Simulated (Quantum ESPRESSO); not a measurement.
# TiCl2 in Quantum ESPRESSO: work function with PBE

Aim: the work function of TiCl2 with PBE.

Program: Quantum ESPRESSO 7.5. These are calculated values, not measurements. Logs are shortened: lines on timing, memory, paths and dates and some standing lists are left out, and cuts for length are marked.

## Step 1: Starting point

The cell holds a slab with vacuum, 6 atoms: a = 3.561 Å, b = 3.561 Å, c = 23.812 Å, α = 90.00°, β = 90.00°, γ = 120.00°.

## Step 2: Work function, PBE

pw.in reads:

```
&CONTROL
  calculation = 'scf'
  prefix = 'pwscf'
  outdir = './tmp'
  pseudo_dir = './pseudo'
  tprnfor = .true.
  disk_io = 'low'
/
&SYSTEM
  ibrav = 0
  celldm(1) = 8
  nat = 6
  ntyp = 2
  ecutwfc = 84
  nbnd = 36
  occupations = 'smearing'
  smearing = 'fd'
  degauss = 0.00367493
/
&ELECTRONS
  conv_thr = 6d-09
  electron_maxstep = 150
  mixing_beta = 0.3
  mixing_mode = 'local-TF'
/
ATOMIC_SPECIES
Cl    35.4500 Cl.upf
Ti    47.8670 Ti.upf
CELL_PARAMETERS alat
  0.8411647030160  -0.0000000000000   0.0000000000000
 -0.4205823515041   0.7284700015764   0.0000000000000
  0.0000000000000   0.0000000000000   5.6248879178314
ATOMIC_POSITIONS crystal
Cl     0.6666666667    0.3333333334    0.3149606299
Ti     0.0000000000    0.0000000000    0.3766404199
Cl     0.3333333333    0.6666666666    0.4383202100
Cl     0.6666666667    0.3333333334    0.5616797900
Ti     0.0000000000    0.0000000000    0.6233595801
Cl     0.3333333333    0.6666666666    0.6850393701
K_POINTS automatic
9 9 1 0 0 0
```

pp_density.in reads:

```
&INPUTPP
  prefix = 'pwscf'
  outdir = './tmp'
  filplot = 'density.dat'
  plot_num = 0
/
&PLOT
  nfile = 1
  filepp(1) = 'density.dat'
  iflag = 3
  output_format = 6
  fileout = 'density.cube'
/
```

pp_potential.in reads:

```
&INPUTPP
  prefix = 'pwscf'
  outdir = './tmp'
  filplot = 'potential.dat'
  plot_num = 11
/
&PLOT
  nfile = 1
  filepp(1) = 'potential.dat'
  iflag = 3
  output_format = 6
  fileout = 'potential.cube'
/
```

pp_elf.in reads:

```
&INPUTPP
  prefix = 'pwscf'
  outdir = './tmp'
  filplot = 'elf.dat'
  plot_num = 8
/
&PLOT
  nfile = 1
  filepp(1) = 'elf.dat'
  iflag = 3
  output_format = 6
  fileout = 'elf.cube'
/
```

Potentials or basis: PseudoDojo 0.4.1 SR PBE standard.

Command:

```bash
$ OMP_NUM_THREADS=1 pw.x -in pw.in > pw.out
$ OMP_NUM_THREADS=1 pp.x -in pp_density.in > pp_density.out
$ OMP_NUM_THREADS=1 pp.x -in pp_potential.in > pp_potential.out
$ OMP_NUM_THREADS=1 pp.x -in pp_elf.in > pp_elf.out
```

pw.out:

```text
This program is part of the open-source Quantum ESPRESSO suite
     for quantum simulation of materials; please cite
[... 9 lines left out ...]
     --------------------
     sticks:   dense  smooth     PW     G-vecs:    dense   smooth      PW
     Sum        1045    1045    301               183551   183551   28041

     Using Slab Decomposition

     bravais-lattice index     =            0
     lattice parameter (alat)  =       8.0000  a.u.
     unit-cell volume          =    1764.7230 (a.u.)^3
     number of atoms/cell      =            6
     number of atomic types    =            2
     number of electrons       =        52.00
     number of Kohn-Sham states=           36
     kinetic-energy cutoff     =      84.0000  Ry
     charge density cutoff     =     336.0000  Ry
     scf convergence threshold =      6.0E-09
     mixing beta               =       0.3000
     number of iterations used =            8  local-TF  mixing
     Exchange-correlation= PBE
                           (   1   4   3   4   0   0   0)

     celldm(1)=   8.000000  celldm(2)=   0.000000  celldm(3)=   0.000000
     celldm(4)=   0.000000  celldm(5)=   0.000000  celldm(6)=   0.000000

     crystal axes: (cart. coord. in units of alat)
               a(1) = (   0.841165  -0.000000   0.000000 )
               a(2) = (  -0.420582   0.728470   0.000000 )
               a(3) = (   0.000000   0.000000   5.624888 )

     reciprocal axes: (cart. coord. in units 2 pi/alat)
               b(1) = (  1.188828  0.686370 -0.000000 )
               b(2) = (  0.000000  1.372740 -0.000000 )
               b(3) = ( -0.000000 -0.000000  0.177781 )

     PseudoPot. # 1 for Cl read from file:
     Cl.upf
     Pseudo is Norm-conserving + core correction, Zval =  7.0
     Generated using ONCVPSP code by D. R. Hamann
     Using radial grid of 1028 points,  6 beta functions with:
                l(1) =   0
                l(2) =   0
                l(3) =   1
                l(4) =   1
                l(5) =   2
                l(6) =   2

     PseudoPot. # 2 for Ti read from file:
     Ti.upf
     Pseudo is Norm-conserving + core correction, Zval = 12.0
     Generated using ONCVPSP code by D. R. Hamann
     Using radial grid of 1586 points,  6 beta functions with:
                l(1) =   0
                l(2) =   0
                l(3) =   1
                l(4) =   1
                l(5) =   2
                l(6) =   2

     atomic species   valence    mass     pseudopotential
     Cl                7.00    35.45000     Cl( 1.00)
     Ti               12.00    47.86700     Ti( 1.00)

     12 Sym. Ops., with inversion, found

   Cartesian axes

     site n.     atom                  positions (alat units)
         1        Cl     tau(   1) = (   0.4205824   0.2428233   1.7716182  )
         2        Ti     tau(   2) = (   0.0000000   0.0000000   2.1185601  )
         3        Cl     tau(   3) = (   0.0000000   0.4856467   2.4655021  )
         4        Cl     tau(   4) = (   0.4205824   0.2428233   3.1593859  )
         5        Ti     tau(   5) = (   0.0000000   0.0000000   3.5063278  )
         6        Cl     tau(   6) = (   0.0000000   0.4856467   3.8532697  )

     number of k points=    12  Fermi-Dirac smearing, width (Ry)=  0.0037
                       cart. coord. in units 2pi/alat
        k(    1) = (   0.0000000   0.0000000   0.0000000), wk =   0.0246914
        k(    2) = (   0.0000000   0.1525267   0.0000000), wk =   0.1481481
        k(    3) = (   0.0000000   0.3050534   0.0000000), wk =   0.1481481
        k(    4) = (   0.0000000   0.4575800   0.0000000), wk =   0.1481481
        k(    5) = (   0.0000000   0.6101067   0.0000000), wk =   0.1481481
        k(    6) = (   0.1320920   0.2287900   0.0000000), wk =   0.1481481
        k(    7) = (   0.1320920   0.3813167   0.0000000), wk =   0.2962963
        k(    8) = (   0.1320920   0.5338434   0.0000000), wk =   0.2962963
        k(    9) = (   0.1320920   0.6863701   0.0000000), wk =   0.1481481
        k(   10) = (   0.2641840   0.4575800   0.0000000), wk =   0.1481481
        k(   11) = (   0.2641840   0.6101067   0.0000000), wk =   0.2962963
        k(   12) = (   0.3962759   0.6863701   0.0000000), wk =   0.0493827

     Dense  grid:   183551 G-vectors     FFT dimensions: (  40,  40, 270)

     Initial potential from superposition of free atoms

     starting charge      51.9968, renormalised to      52.0000

     negative rho (up, down):  2.915E-05 0.000E+00
     Starting wfcs are   36 randomized atomic wfcs

     Self-consistent Calculation

     iteration #  1     ecut=    84.00 Ry     beta= 0.30
     Davidson diagonalization with overlap
     ethr =  1.00E-02,  avg # of iterations =  3.7

     Threshold (ethr) on eigenvalues was too large:
     Diagonalizing with lowered threshold

     Davidson diagonalization with overlap
     ethr =  1.43E-04,  avg # of iterations =  7.2

     total energy              =    -369.22131444 Ry
     estimated scf accuracy    <       0.08928775 Ry

     iteration #  2     ecut=    84.00 Ry     beta= 0.30
     Davidson diagonalization with overlap
     ethr =  1.72E-04,  avg # of iterations =  1.1

     total energy              =    -369.20149286 Ry
     estimated scf accuracy    <       0.05972937 Ry

     iteration #  3     ecut=    84.00 Ry     beta= 0.30
     Davidson diagonalization with overlap
     ethr =  1.15E-04,  avg # of iterations =  4.2

     total energy              =    -369.20985037 Ry
     estimated scf accuracy    <       0.00635516 Ry

     iteration #  4     ecut=    84.00 Ry     beta= 0.30
     Davidson diagonalization with overlap
     ethr =  1.22E-05,  avg # of iterations =  5.8

     total energy              =    -369.20901034 Ry
     estimated scf accuracy    <       0.00376085 Ry

     iteration #  5     ecut=    84.00 Ry     beta= 0.30
     Davidson diagonalization with overlap
     ethr =  7.23E-06,  avg # of iterations =  5.2

     total energy              =    -369.20943807 Ry
     estimated scf accuracy    <       0.00131309 Ry

     iteration #  6     ecut=    84.00 Ry     beta= 0.30
     Davidson diagonalization with overlap
     ethr =  2.53E-06,  avg # of iterations =  2.2

     total energy              =    -369.20907170 Ry
     estimated scf accuracy    <       0.00117736 Ry

     iteration #  7     ecut=    84.00 Ry     beta= 0.30
     Davidson diagonalization with overlap
     ethr =  2.26E-06,  avg # of iterations =  5.5
[... 76 lines left out ...]
     total energy              =    -369.20915364 Ry
     estimated scf accuracy    <       0.00000002 Ry

     iteration # 17     ecut=    84.00 Ry     beta= 0.30
     Davidson diagonalization with overlap
     ethr =  3.29E-11,  avg # of iterations =  1.8

     total energy              =    -369.20915372 Ry
     estimated scf accuracy    <          7.2E-09 Ry

     iteration # 18     ecut=    84.00 Ry     beta= 0.30
     Davidson diagonalization with overlap
     ethr =  1.38E-11,  avg # of iterations =  2.2

     negative rho (up, down):  5.425E-07 0.000E+00

     total energy              =    -369.20915372 Ry
     estimated scf accuracy    <          8.2E-09 Ry

     iteration # 19     ecut=    84.00 Ry     beta= 0.30
     Davidson diagonalization with overlap
     ethr =  1.38E-11,  avg # of iterations =  3.2

     total energy              =    -369.20915373 Ry
     estimated scf accuracy    <       0.00000001 Ry

     iteration # 20     ecut=    84.00 Ry     beta= 0.30
     Davidson diagonalization with overlap
     ethr =  1.38E-11,  avg # of iterations =  2.0

     End of self-consistent calculation

          k = 0.0000 0.0000 0.0000 ( 22847 PWs)   bands (ev):

   -55.9362 -55.9362 -32.2143 -32.2142 -32.2001 -32.2001 -32.2001 -32.2001
   -15.9191 -15.8108 -15.3592 -15.2375  -5.2863  -4.8159  -3.3827  -3.3827
    -3.3485  -3.3485  -3.2627  -2.5812  -2.3126  -2.3126  -2.2585  -2.2585
     1.8524   1.8524   1.8618   1.8618   2.0396   2.0885   3.3180   3.3180
     3.3884   3.3884   4.3610   4.8061

          k = 0.0000 0.1525 0.0000 ( 22909 PWs)   bands (ev):

   -55.9354 -55.9354 -32.2121 -32.2121 -32.2103 -32.2103 -32.2024 -32.2023
   -15.8458 -15.7411 -15.3360 -15.2215  -5.1752  -4.7394  -3.8180  -3.6299
    -3.3874  -3.3438  -2.9542  -2.7759  -2.6811  -2.4795  -2.4416  -2.3753
     1.7892   1.7991   1.9963   2.0040   2.1268   2.1930   3.2234   3.2371
     3.3208   3.3955   4.7942   5.1704

          k = 0.0000 0.3051 0.0000 ( 22927 PWs)   bands (ev):

   -55.9334 -55.9334 -32.2364 -32.2364 -32.2081 -32.2081 -32.2063 -32.2062
   -15.6523 -15.5590 -15.2754 -15.1812  -4.9006  -4.6146  -4.2972  -4.0763
    -3.6384  -3.4731  -3.4051  -3.3419  -2.8521  -2.7205  -2.6368  -2.6011
     1.5674   1.5744   2.3114   2.3177   2.3742   2.4448   3.1828   3.3314
     3.3720   3.4490   5.7208   5.9081

          k = 0.0000 0.4576 0.0000 ( 22961 PWs)   bands (ev):

   -55.9311 -55.9311 -32.2658 -32.2658 -32.2147 -32.2147 -32.1998 -32.1997
   -15.4159 -15.3427 -15.2013 -15.1371  -4.9514  -4.8011  -4.6860  -4.4235
    -4.0909  -3.6738  -3.4444  -3.3619  -3.1080  -2.9730  -2.8785  -2.8602
     1.3188   1.3221   2.6117   2.6211   2.6716   2.7175   3.4869   3.5094
     3.5649   3.7076   6.2414   6.3795

          k = 0.0000 0.6101 0.0000 ( 22983 PWs)   bands (ev):

   -55.9296 -55.9296 -32.2849 -32.2849 -32.2190 -32.2190 -32.1955 -32.1955
   -15.2496 -15.2004 -15.1447 -15.1098  -5.3295  -5.2800  -4.7922  -4.5556
    -3.8094  -3.5457  -3.4893  -3.4297  -3.3958  -3.1013  -3.0996  -3.0014
     1.1644   1.1655   2.7972   2.8003   2.9150   2.9252   3.5819   3.6649
     3.9237   4.0267   5.8714   6.1104

          k = 0.1321 0.2288 0.0000 ( 22926 PWs)   bands (ev):

   -55.9340 -55.9340 -32.2276 -32.2276 -32.2088 -32.2088 -32.2066 -32.2066
   -15.7122 -15.6150 -15.2941 -15.1933  -4.9775  -4.6327  -4.1622  -3.9314
    -3.4529  -3.4394  -3.3118  -3.2073  -2.8133  -2.6866  -2.6652  -2.5252
     1.8303   1.8494   1.9263   1.9540   2.4147   2.4662   3.1977   3.2888
     3.3182   3.3478   5.4909   5.7239
[... 19 lines left out ...]
   -55.9292 -55.9292 -32.2840 -32.2840 -32.2261 -32.2261 -32.1944 -32.1944
   -15.2043 -15.1639 -15.1283 -15.1038  -5.2844  -5.2574  -4.7695  -4.5504
    -3.7032  -3.6200  -3.5893  -3.5459  -3.3892  -3.3820  -3.2454  -3.1810
     1.3648   1.3828   2.7604   2.7607   2.8779   2.8802   3.5481   3.5810
     3.9702   4.0487   6.1771   6.4314

          k = 0.2642 0.4576 0.0000 ( 22908 PWs)   bands (ev):

   -55.9300 -55.9300 -32.2670 -32.2670 -32.2293 -32.2293 -32.1969 -32.1969
   -15.3067 -15.2453 -15.1669 -15.1200  -4.8570  -4.7620  -4.7062  -4.4595
    -3.9745  -3.7681  -3.7164  -3.5899  -3.4468  -3.4124  -3.0824  -3.0195
     1.9642   1.9983   2.0064   2.0513   2.9011   2.9013   3.3210   3.4058
     3.7825   3.8741   6.9995   7.2336

          k = 0.2642 0.6101 0.0000 ( 22950 PWs)   bands (ev):

   -55.9289 -55.9289 -32.2735 -32.2735 -32.2406 -32.2406 -32.1938 -32.1937
   -15.1748 -15.1368 -15.1195 -15.1039  -4.9904  -4.9638  -4.6903  -4.5071
    -4.0259  -3.9982  -3.7176  -3.6895  -3.5868  -3.4349  -3.3498  -3.2563
     1.8738   1.9098   2.4302   2.4606   2.7950   2.7995   3.4629   3.5416
     3.8634   3.9496   7.0314   7.2525

          k = 0.3963 0.6864 0.0000 ( 22824 PWs)   bands (ev):

   -55.9285 -55.9285 -32.2602 -32.2602 -32.2602 -32.2602 -32.1927 -32.1927
   -15.1165 -15.1165 -15.0981 -15.0981  -4.6915  -4.6522  -4.6522  -4.5356
    -4.4859  -4.4859  -3.8253  -3.6338  -3.5591  -3.5591  -3.3721  -3.3721
     2.3702   2.3958   2.3983   2.3983   2.4509   2.4509   3.6273   3.6273
     3.7659   3.7659   7.3016   7.8952

     the Fermi energy is     1.9661 ev

!    total energy              =    -369.20915374 Ry
     estimated scf accuracy    <          4.6E-10 Ry
     smearing contrib. (-TS)   =      -0.00468965 Ry
     internal energy E=F+TS    =    -369.20446409 Ry

     The total energy is F=E-TS. E is the sum of the following terms:
     one-electron contribution =   -2062.04830187 Ry
     hartree contribution      =    1036.31263839 Ry
     xc contribution           =     -70.87158226 Ry
     ewald contribution        =     727.40278165 Ry

     convergence has been achieved in  20 iterations

     Forces acting on atoms (cartesian axes, Ry/au):

     atom    1 type  1   force =     0.00000000   -0.00000000    0.00446171
     atom    2 type  2   force =     0.00000000   -0.00000000   -0.00012001
     atom    3 type  1   force =     0.00000000    0.00000000   -0.01052546
     atom    4 type  1   force =     0.00000000   -0.00000000    0.01052546
     atom    5 type  2   force =     0.00000000   -0.00000000    0.00012001
     atom    6 type  1   force =     0.00000000   -0.00000000   -0.00446171

     Total force =     0.016168     Total SCF correction =     0.000078

=------------------------------------------------------------------------------=
   JOB DONE.
=------------------------------------------------------------------------------=
```

Wall time 5.6 min (1 thread of Arm Neoverse V2, shared host); peak memory 0.46 GiB.

What came out:

* Free energy: -5023.3464 eV
* Largest force: 0.271 eV/Å
* Band gap on the k mesh: none (metal or under the smearing width)
* Work function of the upper face: 3.93 eV
* Work function of the lower face: 3.93 eV

Forces in eV/Å, atoms in the order of the input:
```
Cl   0.000  0.000  0.115
Ti   0.000  0.000 -0.003
Cl   0.000  0.000 -0.271
Cl   0.000  0.000  0.271
Ti   0.000  0.000  0.003
Cl   0.000  0.000 -0.115
```

Levels at points of the mesh, in eV from the Fermi level:
| k point | band 24 | band 25 | band 26 | band 27 | band 28 | band 29 |
| --- | --- | --- | --- | --- | --- | --- |
| (0.00, 0.00, 0.00) | -4.22 | -0.11 | -0.11 | -0.10 | -0.10 | 0.07 |

Caveat: the cell's inner coordinates are idealised or old, which leaves forces on the atoms; semilocal functionals often make such compounds metallic where correlation or magnetic order opens a gap, which also shifts bond lengths.
